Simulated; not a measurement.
**HfOs as a strained film**

Computed with DFT PBE, scalar-relativistic, plane waves, PAW. Run with 420 eV cutoff, 14×14×14 k-mesh, Gaussian smearing of 0.10 eV, no spin polarisation.

The relaxed crystal:

```yaml
crystal:
  lattice:
    - [3.26064, 0.00000, 0.00000]
    - [0.00000, 3.26064, 0.00000]
    - [0.00000, 0.00000, 3.26064]
  atoms:
    - { symbol: Hf, position: [0.00000, 0.00000, 0.00000] }
    - { symbol: Os, position: [0.50000, 0.50000, 0.50000] }
```

The a-b plane is strained alike in both directions, as on a substrate, while c and the atoms relax within the symmetry that the strain leaves. Stress is positive in compression; energies are free energies at the smearing used, per atom. In a metal the modulus and the response of c depend on the k mesh and the smearing, and in simple metals such as Al they can be off by tens of per cent.

Spin–orbit coupling is left out, which can shift energies with elements as heavy as these.

| strain (%) | c (Å) | σ in plane (GPa) | ΔE (meV/atom) |
| --- | --- | --- | --- |
| -4.5 | 3.3930 | 20.20 | 103.63 |
| -3.0 | 3.3300 | 14.71 | 46.82 |
| -1.5 | 3.2924 | 7.20 | 11.48 |
| +0.0 | 3.2606 | -0.02 | 0.00 |
| +1.5 | 3.2321 | -6.65 | 11.01 |
| +3.0 | 3.2066 | -12.67 | 42.86 |
| +4.5 | 3.1824 | -17.95 | 93.59 |

Task: Get the biaxial modulus twice, from the stresses and from the energies of the innermost pair.

Result: From stress: M = −Δσ/Δε = (7.20 − (-6.65)) / 0.030 = 462 GPa. Two in-plane directions each store σε/2, so the energy density is Mε²: M = (mean ΔE)/(V ε²) = 11.24 meV / (17.333 Å³ × 0.015²) × 0.16022 GPa Å³/meV = 462 GPa. The two agree.

Task: How well does Mε², with M from the stresses, predict the outermost points?

Result: 101.2 meV predicted against 103.6 computed at -4.5 %; 101.2 meV predicted against 93.6 computed at +4.5 %. The departures hold terms beyond second order and the noise of the energies.

Task: How does c respond, and up to what thickness can a film with 1 % or 2 % misfit stay coherent on a thick substrate?

Result: c answers with ε_c = −0.62 ε. In an isotropic solid that ratio is 2ν/(1 − ν), so ν = r/(2 + r) = 0.24. A film of thickness h stores Mε²h per area, 46.2 mJ/m² per nm at 1 %. The Matthews–Blakeslee balance for pure edge misfit dislocations, h = b/(8πf(1 + ν)) × (ln(h/b) + 1), with b taken as the in-plane vector a = 3.26 Å, solved by iteration, gives 3.6 nm at f = 1 % and 1.2 nm at 2 %. This is an isotropic estimate in which the moduli cancel; the real Burgers vector, glide system, anisotropy and slow kinetics can shift it by a factor of a few, mostly upward.

Wall time of the runs with 2 atoms in the input, where recorded: PBE single point, 5.6 s; PBE cell relaxation (6 runs), 67 to 81 s each. They ran on one thread (processor not recorded). Each time covers all that its run computed. The program was a development build.
